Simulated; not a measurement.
**TaRu: enthalpy against pressure**

TaRu, P4/mmm, a = 3.023 Å, c = 3.387 Å. The structure is a COD entry; whether it is the stable form wasn't checked. The program: PBEsol, PAW, 420 eV, Γ-centred 14×14×12 mesh on 2 atoms, Gaussian smearing 0.10 eV; no spin polarisation. Cell and atoms are relaxed at each pressure, and no other structure is tried, so the rows at high pressure may lie past a change of phase. y is the enthalpy over the state at zero pressure; there V0 = 15.482 Å³/atom. The pressures are the targets, met within 0.01 GPa.

```
P (GPa) y (eV/atom)
   -2.0      -0.1939
    0.0       0.0000
    2.0       0.1925
    5.0       0.4788
   10.0       0.9496
   20.0            ?
   40.0       3.6367
```

Fit y = c1 P + c2 P² + c3 P³ to the other rows, say what c1 and c2 mean, and predict the missing value.

Least squares on the rows shown. y = 0.096598 P − 0.00017111 P² + 7.2729×10⁻⁷ P³. Since dH/dP = V, c1 is V0: 0.096598 eV/GPa × 160.2 = 15.475 Å³ against 15.482; c2 = −V0/(2B0) gives B0 = 282 GPa, where a Birch–Murnaghan fit to the volumes of the same runs (not shown) gives 274 GPa. At P = 20.0 the fit asked for gives 1.8693 eV/atom. The run gave 1.8696 eV/atom, so the fit is 0.0003 eV/atom too low, a small miss on the scale of the series.

Spin–orbit coupling is left out, which can shift energies with elements as heavy as these.

Run times: 7 of the runs behind this (inputs of 2 atoms) took 11 to 78 s of wall time each (median 13 s), on one thread of AMD EPYC 9R45 (Zen 5) or Arm Neoverse N1. Of these: PBEsol cell relaxation, 78 s. Launch command of the longest: `dft run input.yaml --threads 1 --pin off --max-ram 1331MiB --backend cpu --events-out ev --progress --plain --runs-dir out`. The hosts were shared with other jobs. The program was a development build.
